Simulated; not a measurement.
# Al2O3: gradients and densities at the nuclei, part 2 of 3

Wanted: quadrupolar parameters for every site of Al2O3, with a sense of how robust they are. The cell is a computed entry of the Materials Project. Planned: a single point, then r2SCAN, then a check of width with method with shift.

DFT, PBE, plane-wave PAW, default files, scalar-relativistic, as far as a step names no other.

### 3 Functional r2SCAN

Contents of input.yaml:

```yaml
crystal:
  lattice:
    - [7.114438, 0.0, 0.0]
    - [0.0, 2.913709, 0.0]
    - [-3.085046, 0.0, 13.49418]
  atoms:
    - { symbol: Al, position: [0.173902, 0.75, 0.027844] }
    - { symbol: Al, position: [0.56173, 0.75, 0.112743] }
    - { symbol: Al, position: [0.197621, 0.25, 0.212733] }
    - { symbol: Al, position: [0.81317, 0.25, 0.297612] }
    - { symbol: Al, position: [0.53334, 0.75, 0.412266] }
    - { symbol: Al, position: [0.151336, 0.75, 0.39757] }
    - { symbol: Al, position: [0.848664, 0.25, 0.60243] }
    - { symbol: Al, position: [0.46666, 0.25, 0.587734] }
    - { symbol: Al, position: [0.18683, 0.75, 0.702388] }
    - { symbol: Al, position: [0.802379, 0.75, 0.787267] }
    - { symbol: Al, position: [0.43827, 0.25, 0.887257] }
    - { symbol: Al, position: [0.826098, 0.25, 0.972156] }
    - { symbol: O, position: [0.3421, 0.25, 0.002084] }
    - { symbol: O, position: [0.685303, 0.25, 0.167777] }
    - { symbol: O, position: [0.041029, 0.25, 0.07765] }
    - { symbol: O, position: [0.332954, 0.75, 0.160302] }
    - { symbol: O, position: [0.694871, 0.75, 0.329845] }
    - { symbol: O, position: [0.054582, 0.75, 0.256798] }
    - { symbol: O, position: [0.357763, 0.25, 0.345008] }
    - { symbol: O, position: [0.013262, 0.25, 0.406773] }
    - { symbol: O, position: [0.646096, 0.25, 0.495616] }
    - { symbol: O, position: [0.353904, 0.75, 0.504384] }
    - { symbol: O, position: [0.986738, 0.75, 0.593227] }
    - { symbol: O, position: [0.642237, 0.75, 0.654992] }
    - { symbol: O, position: [0.945418, 0.25, 0.743202] }
    - { symbol: O, position: [0.305129, 0.25, 0.670155] }
    - { symbol: O, position: [0.667046, 0.25, 0.839698] }
    - { symbol: O, position: [0.958971, 0.75, 0.92235] }
    - { symbol: O, position: [0.314697, 0.75, 0.832223] }
    - { symbol: O, position: [0.6579, 0.75, 0.997916] }
kpoints:
  mp_grid: { grid: [4, 8, 2] }
scf:
  occupations: { method: fermi_dirac, width: 0.02 }
hamiltonian:
  xc: r2scan
  pseudopotentials: { kind: paw }
output:
  forces: true
  stress: true
  populations: true
  efg:
    quadrupole_moments_barn: { Al: 0.1466, O: -0.02558 }
    contact_densities: true
  write_density: true
  write_potential: true
  elf: true
  volumetric_format: npy
```

On the command line:

```console
$ dft run input.yaml --threads 1 --pin off --max-ram 2560MiB --backend cpu --events-out ev --progress --plain --runs-dir out
```

Output:

```text
Warning: RAYON_NUM_THREADS=1 ignored (pool sized by the plan → 1); use --threads N
Engine: dft, x86_64-unknown-linux-gnu
Pseudopotentials: kind: paw
Pseudopotential: Al, paw, valence charge 3, recommended cutoff 500 eV (meta_gga), Al.paw
Pseudopotential: O, paw, valence charge 6, recommended cutoff 500 eV (meta_gga), O.paw
Functional definition: r2SCAN
  parameter k0 = 0.174
  parameter k1 = 0.065
  parameter a1 = 4.9479
  exchange = r2scan_x(k0 = k0, k1 = k1, a1 = a1)
  correlation = r2scan_c
Crystal: 30 atoms, lattice volume = 279.726 Å³
Basis set: ecut = 500 eV, 7121 PW (Γ), exchange–correlation on 216×96×432 points (64 copies of the dense FFT grid, shifted against one another)
Bands: 102, of which v1, the nominal top of the filled ones, is band 72 counted from 1 (71 counted from 0)
Symmetry: 4 space group operations
Space group: P21/m (ITA 11), of the structure as read, at distance tolerance 6.5e-5 Å
k-points: 30 of 64
Non-local potential: Al, projectors of the file, l = 0: 2, l = 1: 2, l = 2: 1
Non-local potential: O, projectors of the file, l = 0: 2, l = 1: 2, l = 2: 1
PAW form: soft (Blöchl's): semilocal exchange-correlation on the pseudo side does not see the compensation charge
PAW frozen core: Al, regenerated for the run's functional (the file was generated under x = pbe(κ = 0.804, μ = 0.2195149727645171), c = pbe(β = 0.06672455060314922))
PAW frozen core: O, regenerated for the run's functional (the file was generated under x = pbe(κ = 0.804, μ = 0.2195149727645171), c = pbe(β = 0.06672455060314922))
PAW one-centre angular grid: Al, 302 points (default); XC on 160 Gauss nodes
PAW one-centre angular grid: O, 302 points (default); XC on 160 Gauss nodes
Initial density: superposition of atomic densities (neutral atoms: chi_scale 0, normalization atom), corrected by the library's trained network
Initial wavefunctions: pseudopotential atomic-orbital guess
Functional: x = r2scan, c = r2scan; τ floored in thin density (d = 2e-4 eV/Å³)
SCF iter   1: F=—  HF=-16767.153958 eV  |F-HF|=—  |Δ(HF+E_count)|=         —  Δρ=8.58e-3  dr2=2.51e-1  dr2_τ=1.76e0  ethr=1.77e-3  ⟨swp⟩=7.0  Hψ=14815  notcnv=0  defer=382
preconditioner: auto → Resta (q_TF=auto, 2.442 Å⁻¹)  ε∞=3.2  [insulator: Δε(μ)=5.640 eV  Ē_g=18.018 eV  σ=0.020 eV  W_gap=1.00  n_scr=70 (ndim 8)  ℏωp=26.6 eV  f_vac=0.005  D(μ)=0.00/eV (n_scr^D=0)  ε∞_Penn≈3.2]
SCF iter   2: F=—  HF=-16768.513109 eV  |F-HF|=—  |Δ(HF+E_count)|=    1.36e0  Δρ=5.69e-3  dr2=8.24e-2  dr2_τ=4.17e-3  ethr=1.74e-4  ⟨swp⟩=3.0  Hψ=6042  notcnv=0  defer=729
SCF iter   3: F=—  HF=-16768.497388 eV  |F-HF|=—  |Δ(HF+E_count)|=   1.57e-2  Δρ=1.37e-3  dr2=3.58e-3  dr2_τ=7.03e-4  ethr=5.72e-5  ⟨swp⟩=3.0  Hψ=4228  notcnv=0  defer=729
SCF iter   4: F=—  HF=-16768.497263 eV  |F-HF|=—  |Δ(HF+E_count)|=   1.25e-4  Δρ=7.62e-4  dr2=1.15e-3  dr2_τ=2.14e-4  ethr=2.49e-6  ⟨swp⟩=2.0  Hψ=4662  notcnv=0  defer=729
SCF iter   5: F=—  HF=-16768.497002 eV  |F-HF|=—  |Δ(HF+E_count)|=   2.61e-4  Δρ=2.73e-4  dr2=1.68e-4  dr2_τ=7.06e-6  ethr=7.99e-7  ⟨swp⟩=2.4  Hψ=4263  notcnv=0  defer=729
SCF iter   6: F=—  HF=-16768.496979 eV  |F-HF|=—  |Δ(HF+E_count)|=   2.31e-5  Δρ=9.48e-5  dr2=1.93e-5  dr2_τ=1.10e-6  ethr=1.17e-7  ⟨swp⟩=2.4  Hψ=4217  notcnv=0  defer=729
SCF iter   7: F=—  HF=-16768.496954 eV  |F-HF|=—  |Δ(HF+E_count)|=   2.50e-5  Δρ=2.33e-5  dr2=1.20e-6  dr2_τ=1.21e-7  ethr=1.34e-8  ⟨swp⟩=2.1  Hψ=4751  notcnv=0  defer=729
SCF iter   8: F=-16768.496954 eV  HF=-16768.496954 eV  |F-HF|=5.51e-9  |Δ(HF+E_count)|=   2.35e-7  Δρ=3.78e-6  dr2=4.01e-8  dr2_τ=2.33e-9  ethr=6.94e-11  ⟨swp⟩=22.6  Hψ=29827  notcnv=0
SCF 1 converged in 8 iterations: F = -16768.496954 eV  dr2 = 4.01e-8
SCF converged after 8 iterations
Free energy (F): -16768.496954 eV
Harris-Foulkes:  -16768.496954 eV  (|F-HF|=5.51e-9)
Internal energy: -16768.496954 eV  (E = F + TS)
E sigma→0 (E₀):  -16768.496954 eV
Fermi energy:    9.230235 eV
--- Per-component energies (eV) ---
  E_band       = -52.803635
  E_kinetic    = 3548.269890
  E_local      = -6463.810540  (includes V_loc(G=0)·N_el)
  E_nonlocal   = 953.556501
  E_hartree    = 2404.944172
  E_xc         = -1794.835318
  E_vxc        = -2325.684940  (∫ρ·V_xc dr)
  E_paw        = -8566.001239  (= ΣΔE_a)
  E_vpaw       = -717.673929  (= ΣTr[D̂ρ^β])
  E_aug_tail   = 0.018574  (compensation charges beyond the density's cutoff)
  E_vtau       = 142.636475  (kinetic-family band-sum trace: ∫τ·v_τ [+ j·A + Jᵃ·Aᵃ] dr)
  E_ewald      = -6849.342761
  E_core_change = -1.296233  (= ΣΔE_core)
  E_smearing   = -0.000000  (= −TS)
  E_closure    = -0.000000  (closes the sum)
  Σ components = -16768.496954   (vs F -16768.496954, Δ=0.00e0)
--- Forces (eV/Å), atoms counted from 1 ---
  atom   1  Al    -0.06387878    -0.00000000     0.02889737
  atom   2  Al     0.11478701    -0.00000000     0.08581931
  atom   3  Al     0.00342337     0.00000000    -0.01182307
  atom   4  Al    -0.10948273    -0.00000000     0.08492643
  atom   5  Al     0.07285977     0.00000000    -0.01418263
  atom   6  Al    -0.16908686     0.00000000    -0.02058884
  atom   7  Al     0.16908686    -0.00000000     0.02058884
  atom   8  Al    -0.07285977    -0.00000000     0.01418263
  atom   9  Al     0.10948273     0.00000000    -0.08492643
  atom  10  Al    -0.00342337    -0.00000000     0.01182307
  atom  11  Al    -0.11478701     0.00000000    -0.08581931
  atom  12  Al     0.06387878     0.00000000    -0.02889737
  atom  13  O     -0.05936135     0.00000000    -0.09634521
  atom  14  O     -0.16594888     0.00000000    -0.01610081
  atom  15  O      0.17080849     0.00000000    -0.14062549
  atom  16  O     -0.02352715     0.00000000    -0.17385585
  atom  17  O      0.05293204    -0.00000000     0.04580879
  atom  18  O      0.18603458    -0.00000000     0.13569388
  atom  19  O      0.02399578    -0.00000000     0.01955453
  atom  20  O      0.21406308     0.00000000    -0.25347347
  atom  21  O     -0.11440540    -0.00000000     0.08007836
  atom  22  O      0.11440540     0.00000000    -0.08007836
  atom  23  O     -0.21406308    -0.00000000     0.25347347
  atom  24  O     -0.02399578     0.00000000    -0.01955453
  atom  25  O     -0.18603458     0.00000000    -0.13569388
  atom  26  O     -0.05293204     0.00000000    -0.04580879
  atom  27  O      0.02352715    -0.00000000     0.17385585
  atom  28  O     -0.17080849    -0.00000000     0.14062549
  atom  29  O      0.16594888    -0.00000000     0.01610081
  atom  30  O      0.05936135    -0.00000000     0.09634521
  max |Σ_I F_I| component: 2.78e-17 eV/Å
--- Stress (GPa, compression-positive) ---
       -6.485792       0.000000      -0.144631
        0.000000      -7.254575       0.000000
       -0.144620       0.000000      -6.636516
  P = ⅓ Tr σ = -6.7923 GPa (-67.923 kbar)
--- PAW observables at the nuclei: V_zz in 10²¹ V/m², potentials from the cell's mean, atoms counted from 1 ---
  atom   1  Al V_zz =    +1.250372   η = 0.9686   by run symmetry: allowed   C_q = +4.4323 MHz
            electrostatic potential = -1229.032529 V   contact ρ = 10060.489449 e/Å³
  atom   2  Al V_zz =    +2.515349   η = 0.0250   by run symmetry: allowed   C_q = +8.9163 MHz
            electrostatic potential = -1229.233156 V   contact ρ = 10061.493744 e/Å³
  atom   3  Al V_zz =    +0.649915   η = 0.5751   by run symmetry: allowed   C_q = +2.3038 MHz
            electrostatic potential = -1228.866988 V   contact ρ = 10060.141105 e/Å³
  atom   4  Al V_zz =    +3.322568   η = 0.7247   by run symmetry: allowed   C_q = +11.7777 MHz
            electrostatic potential = -1229.694585 V   contact ρ = 10061.429827 e/Å³
  atom   5  Al V_zz =    -1.726078   η = 0.3641   by run symmetry: allowed   C_q = -6.1186 MHz
            electrostatic potential = -1229.186257 V   contact ρ = 10060.382269 e/Å³
  atom   6  Al V_zz =    +3.033212   η = 0.1504   by run symmetry: allowed   C_q = +10.7520 MHz
            electrostatic potential = -1229.867308 V   contact ρ = 10061.583279 e/Å³
  atom   7  Al V_zz =    +3.033212   η = 0.1504   by run symmetry: allowed   C_q = +10.7520 MHz
            electrostatic potential = -1229.867308 V   contact ρ = 10061.583279 e/Å³
  atom   8  Al V_zz =    -1.726078   η = 0.3641   by run symmetry: allowed   C_q = -6.1186 MHz
            electrostatic potential = -1229.186257 V   contact ρ = 10060.382269 e/Å³
  atom   9  Al V_zz =    +3.322568   η = 0.7247   by run symmetry: allowed   C_q = +11.7777 MHz
            electrostatic potential = -1229.694585 V   contact ρ = 10061.429827 e/Å³
  atom  10  Al V_zz =    +0.649915   η = 0.5751   by run symmetry: allowed   C_q = +2.3038 MHz
            electrostatic potential = -1228.866988 V   contact ρ = 10060.141105 e/Å³
  atom  11  Al V_zz =    +2.515349   η = 0.0250   by run symmetry: allowed   C_q = +8.9163 MHz
            electrostatic potential = -1229.233156 V   contact ρ = 10061.493744 e/Å³
  atom  12  Al V_zz =    +1.250372   η = 0.9686   by run symmetry: allowed   C_q = +4.4323 MHz
            electrostatic potential = -1229.032529 V   contact ρ = 10060.489449 e/Å³
  atom  13  O  V_zz =    -2.216267   η = 0.6762   by run symmetry: allowed   C_q = +1.3708 MHz
            electrostatic potential = -623.674761 V   contact ρ = 2150.176889 e/Å³
  atom  14  O  V_zz =    -6.167297   η = 0.4055   by run symmetry: allowed   C_q = +3.8146 MHz
            electrostatic potential = -624.173594 V   contact ρ = 2148.911489 e/Å³
  atom  15  O  V_zz =    +2.697401   η = 0.5314   by run symmetry: allowed   C_q = -1.6684 MHz
            electrostatic potential = -624.060400 V   contact ρ = 2149.565960 e/Å³
  atom  16  O  V_zz =    +3.556580   η = 0.4575   by run symmetry: allowed   C_q = -2.1998 MHz
            electrostatic potential = -623.839495 V   contact ρ = 2149.636925 e/Å³
  atom  17  O  V_zz =    -6.638301   η = 0.4368   by run symmetry: allowed   C_q = +4.1059 MHz
            electrostatic potential = -624.509358 V   contact ρ = 2148.637952 e/Å³
  atom  18  O  V_zz =    -3.052799   η = 0.0099   by run symmetry: allowed   C_q = +1.8882 MHz
            electrostatic potential = -624.084902 V   contact ρ = 2150.322495 e/Å³
  atom  19  O  V_zz =    -3.475394   η = 0.4137   by run symmetry: allowed   C_q = +2.1496 MHz
            electrostatic potential = -623.996959 V   contact ρ = 2150.236405 e/Å³
  atom  20  O  V_zz =    -4.216686   η = 0.1942   by run symmetry: allowed   C_q = +2.6081 MHz
            electrostatic potential = -624.757635 V   contact ρ = 2149.569638 e/Å³
  atom  21  O  V_zz =    +2.876049   η = 0.7047   by run symmetry: allowed   C_q = -1.7789 MHz
            electrostatic potential = -623.925263 V   contact ρ = 2149.341145 e/Å³
  atom  22  O  V_zz =    +2.876049   η = 0.7047   by run symmetry: allowed   C_q = -1.7789 MHz
            electrostatic potential = -623.925263 V   contact ρ = 2149.341145 e/Å³
  atom  23  O  V_zz =    -4.216686   η = 0.1942   by run symmetry: allowed   C_q = +2.6081 MHz
            electrostatic potential = -624.757635 V   contact ρ = 2149.569638 e/Å³
  atom  24  O  V_zz =    -3.475394   η = 0.4137   by run symmetry: allowed   C_q = +2.1496 MHz
            electrostatic potential = -623.996959 V   contact ρ = 2150.236405 e/Å³
  atom  25  O  V_zz =    -3.052799   η = 0.0099   by run symmetry: allowed   C_q = +1.8882 MHz
            electrostatic potential = -624.084902 V   contact ρ = 2150.322495 e/Å³
  atom  26  O  V_zz =    -6.638301   η = 0.4368   by run symmetry: allowed   C_q = +4.1059 MHz
            electrostatic potential = -624.509358 V   contact ρ = 2148.637952 e/Å³
  atom  27  O  V_zz =    +3.556580   η = 0.4575   by run symmetry: allowed   C_q = -2.1998 MHz
            electrostatic potential = -623.839495 V   contact ρ = 2149.636925 e/Å³
  atom  28  O  V_zz =    +2.697401   η = 0.5314   by run symmetry: allowed   C_q = -1.6684 MHz
            electrostatic potential = -624.060400 V   contact ρ = 2149.565960 e/Å³
  atom  29  O  V_zz =    -6.167297   η = 0.4055   by run symmetry: allowed   C_q = +3.8146 MHz
            electrostatic potential = -624.173594 V   contact ρ = 2148.911489 e/Å³
  atom  30  O  V_zz =    -2.216267   η = 0.6762   by run symmetry: allowed   C_q = +1.3708 MHz
            electrostatic potential = -623.674761 V   contact ρ = 2150.176889 e/Å³
--- Band table (eV; the first three rows and the last of 30) ---
  k-point 0: bands = ["-13.7323", "-13.4801", "-13.1309", "-12.6101", "-12.5867", "-12.4410", "-12.3514", "-11.9860", "-11.9769", "-11.8386", "-11.6421", "-11.5391", "-11.5383", "-11.3343", "-11.3051", "-11.1598", "-10.9030", "-10.8773", "-0.0227", "0.1300", "0.5568", "0.5643", "0.6265", "0.8458", "0.9878", "1.1186", "1.4270", "1.8222", "2.0821", "2.3419", "2.4502", "2.5624", "2.6011", "3.0027", "3.2648", "3.3219", "3.3992", "3.5025", "3.6260", "3.7822", "3.7980", "3.9238", "3.9356", "4.0388", "4.1614", "4.1836", "4.2070", "4.4021", "4.4555", "4.4880", "4.6542", "4.6728", "4.7058", "4.8569", "4.8785", "4.8904", "4.9802", "5.0083", "5.1462", "5.1570", "5.1805", "5.4318", "5.5498", "5.5543", "5.5856", "5.7445", "5.8249", "5.8657", "5.9443", "6.1443", "6.4256", "6.4569", "11.9852", "13.3839", "13.5460", "14.5571", "14.9663", "14.9785", "15.7746", "15.8815", "15.9514", "15.9591", "16.2980", "16.3568", "16.5882", "16.6511", "16.7182", "17.0692", "17.2289", "17.4399", "17.8528", "17.8977", "18.1352", "18.7505", "18.8491", "19.2179", "19.3491", "19.7384", "19.9653", "20.3426", "20.4388", "20.6777"]
  k-point 1: bands = ["-13.6889", "-13.5805", "-12.9416", "-12.7968", "-12.5573", "-12.5195", "-12.2017", "-12.1377", "-11.8749", "-11.7865", "-11.7195", "-11.5003", "-11.4221", "-11.4058", "-11.3607", "-11.1806", "-10.8803", "-10.8782", "0.1047", "0.2210", "0.2493", "0.5926", "0.6004", "0.7153", "0.9806", "1.2326", "1.6332", "1.9832", "2.0726", "2.2242", "2.2728", "2.3557", "2.9133", "3.1685", "3.3234", "3.3301", "3.3603", "3.4712", "3.4979", "3.7098", "3.8312", "3.8461", "3.8941", "4.0156", "4.0211", "4.1064", "4.2417", "4.3095", "4.4183", "4.5774", "4.6146", "4.7687", "4.7973", "4.8060", "4.9331", "5.0537", "5.0553", "5.0558", "5.1274", "5.1622", "5.1765", "5.4673", "5.4921", "5.6130", "5.6380", "5.7957", "5.8230", "5.8705", "5.8903", "5.9947", "6.3816", "6.4399", "12.3039", "12.6297", "14.2104", "14.4007", "14.9293", "15.0647", "15.6568", "15.9100", "15.9742", "16.1308", "16.1440", "16.3145", "16.4643", "16.4961", "16.7595", "17.1611", "17.3317", "17.4187", "17.8590", "17.9727", "18.0779", "18.8502", "18.9156", "19.1963", "19.5025", "19.5347", "20.1048", "20.1562", "20.4379", "20.6507"]
  k-point 2: bands = ["-13.5940", "-13.3529", "-13.0101", "-12.5105", "-12.4901", "-12.3432", "-12.2606", "-11.9225", "-11.9217", "-11.7803", "-11.6001", "-11.4975", "-11.4744", "-11.2911", "-11.2848", "-11.1711", "-10.8943", "-10.8881", "0.0948", "0.2549", "0.5827", "0.6335", "0.7031", "0.8875", "1.0032", "1.1622", "1.4725", "1.8265", "1.9350", "2.2593", "2.3415", "2.3941", "2.4756", "2.7944", "2.9608", "3.1113", "3.1171", "3.2423", "3.3023", "3.3370", "3.4332", "3.6330", "3.7737", "3.7874", "3.7934", "3.8949", "4.0635", "4.0890", "4.2117", "4.3370", "4.5307", "4.5328", "4.5804", "4.6756", "4.7267", "4.8790", "4.9049", "4.9630", "4.9971", "5.0866", "5.1981", "5.2809", "5.4753", "5.4967", "5.6072", "5.7143", "5.7571", "5.8811", "5.9061", "6.1679", "6.3850", "6.4006", "12.6448", "13.7670", "14.0137", "15.0130", "15.3718", "15.5061", "16.1733", "16.2364", "16.3569", "16.5383", "16.8248", "16.8605", "16.8909", "16.9937", "17.0542", "17.6339", "17.6603", "17.8928", "18.0795", "18.0884", "18.2076", "18.6252", "18.8444", "19.1795", "19.2654", "19.6223", "19.6883", "20.0161", "20.2259", "20.3341"]
  k-point 29: bands = ["-12.0463", "-12.0463", "-11.9831", "-11.9831", "-11.9027", "-11.9027", "-11.7377", "-11.7377", "-11.5147", "-11.5147", "-11.4202", "-11.4202", "-11.3758", "-11.3758", "-11.1214", "-11.1214", "-10.9954", "-10.9954", "-0.1238", "-0.1238", "0.2188", "0.2188", "0.4027", "0.4027", "0.6340", "0.6340", "0.9061", "0.9061", "0.9889", "0.9889", "1.1786", "1.1786", "1.5331", "1.5331", "1.7278", "1.7278", "2.4791", "2.4791", "2.6248", "2.6248", "2.8055", "2.8055", "3.1795", "3.1795", "3.3374", "3.3374", "3.6169", "3.6169", "3.8984", "3.8984", "4.2418", "4.2418", "4.3693", "4.3693", "4.4384", "4.4384", "4.6958", "4.6958", "4.9512", "4.9512", "5.1541", "5.1541", "5.2315", "5.2315", "5.2736", "5.2736", "5.5091", "5.5091", "5.7113", "5.7113", "5.9315", "5.9315", "15.0699", "15.0699", "15.6724", "15.6724", "16.1854", "16.1854", "16.5005", "16.5005", "16.5721", "16.5721", "16.9918", "16.9918", "17.3195", "17.3195", "17.6228", "17.6228", "18.1464", "18.1464", "18.2176", "18.2176", "18.6998", "18.6998", "19.0823", "19.0823", "19.7007", "19.7007", "19.7755", "19.7755", "20.1181", "20.1181"]
--- Löwdin populations: 30 sites ---
  site symbol       q [e]
     0     Al      1.6656
     1     Al      1.6106
     2     Al      1.6716
     3     Al      1.6052
     4     Al      1.6552
     5     Al      1.6298
     6     Al      1.6298
     7     Al      1.6552
     8     Al      1.6052
     9     Al      1.6716
    10     Al      1.6106
    11     Al      1.6656
    12      O      6.8188
    13      O      6.8672
    14      O      6.8334
    15      O      6.8266
    16      O      6.8725
    17      O      6.8254
    18      O      6.8146
    19      O      6.8614
    20      O      6.8304
    21      O      6.8304
    22      O      6.8614
    23      O      6.8146
    24      O      6.8254
    25      O      6.8725
    26      O      6.8266
    27      O      6.8334
    28      O      6.8672
    29      O      6.8188
  spilling = 0.008496 (of n_electrons = 144.000000)
```

Run time: 74 s. Hardware: 1 thread of AMD EPYC 9R45 (Zen 5), shared host; peak memory 1.6 GiB.

At the end: gap on the mesh 5.53 eV, largest force 0.332 eV/Å, pressure -6.8 GPa.

What changed since step 2 (V_zz in 10²¹ V/m²; 10 of 15 rows, with the four largest changes of size):

```csv
site,atoms,"V_zz, PBE","V_zz, r2SCAN","η, PBE","η, r2SCAN"
Al1,"1, 12",1.28,1.25,0.96,0.97
Al2,"2, 11",2.53,2.52,0.01,0.03
Al3,"3, 10",0.68,0.65,0.55,0.58
Al4,"4, 9",3.37,3.32,0.72,0.72
Al5,"5, 8",-1.76,-1.73,0.35,0.36
Al6,"6, 7",3.06,3.03,0.17,0.15
O13,"13, 30",-2.22,-2.22,0.62,0.68
O14,"14, 29",-6.23,-6.17,0.40,0.41
O15,"15, 28",2.75,2.70,0.52,0.53
O17,"17, 26",-6.68,-6.64,0.44,0.44
```

The sizes of the gradients above 0.15 moved by 0.9 % in the median, 4 % at the site that moves most (small gradients counted from 0.15; Al3, 0.68 to 0.65). The cutoff follows the datasets, from 420 to 500 eV.

(Continued in part 3 of 3.)
